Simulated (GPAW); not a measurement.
Input of a GPAW 26.7.0 run:

Contents of run.py:

```python
from ase.eos import EquationOfState
from ase.io import Trajectory, read
from ase.units import GPa
from gpaw import GPAW, PW, setup_paths

setup_paths.insert(0, '.')

atoms = read('Sn.xyz')

traj = Trajectory('eos.traj', 'w')
volumes, energies = [], []
for x in [0.94, 0.96, 0.98, 1.0, 1.02, 1.04, 1.06]:
    a = atoms.copy()
    a.set_cell(atoms.cell * x**(1 / 3), scale_atoms=True)
    calc = GPAW(mode=PW(600),
                xc='GGA_X_OPTX+GGA_C_LYP',
                kpts={'size': (6, 6, 6), 'gamma': True},
                occupations={'name': 'fermi-dirac', 'width': 0.05},
                nbands=24,
                convergence={'density': 1e-05, 'energy': 1e-05},
                eigensolver='davidson',
                maxiter=150,
                txt=f'eos-{x:.2f}.txt')
    a.calc = calc
    energies.append(a.get_potential_energy(force_consistent=True))
    volumes.append(a.get_volume())
    p = -a.get_stress()[:3].mean() / GPa
    calc.write(f'eos-{x:.2f}.gpw')
    traj.write(a)
    print(f'{x:.2f} {volumes[-1]:10.4f} A^3 {energies[-1]:14.6f} eV {p:9.3f} GPa', flush=True)

v0, e0, B = EquationOfState(volumes, energies, eos='birchmurnaghan').fit()
print(f'V0 = {v0:.4f} A^3, E0 = {e0:.6f} eV, B0 = {B / GPa:.2f} GPa')
```

Contents of Sn.xyz:

```xyz
2
Lattice="0.0000000000 3.2333428000 3.2333428000 3.2333428000 0.0000000000 3.2333428000 3.2333428000 3.2333428000 0.0000000000" Properties=species:S:1:pos:R:3 pbc="T T T"
Sn     4.8500142000      4.8500142000      4.8500142000
Sn     3.2333428000      3.2333428000      3.2333428000
```

Potentials or basis: PAW data sets generated in the run's folder for this functional, pw.

Launch:

```sh
$ gpaw-setup -f GGA_X_OPTX+GGA_C_LYP Sn
$ OMP_NUM_THREADS=1 python run.py
```

(1) Estimate the bulk modulus.

(2) Estimate the equilibrium volume.

Results:

(1) 31 GPa (rough).

(2) 37.76 Å³/atom (rough: see the caveat).

Caveat: the minimum lies near or beyond the end of the volumes run.

Run time: the OLYP equation of state behind this (2 atoms in its input) took 2.2 min of wall time on one thread of Arm Neoverse V1. The host was shared, so the time is rough.
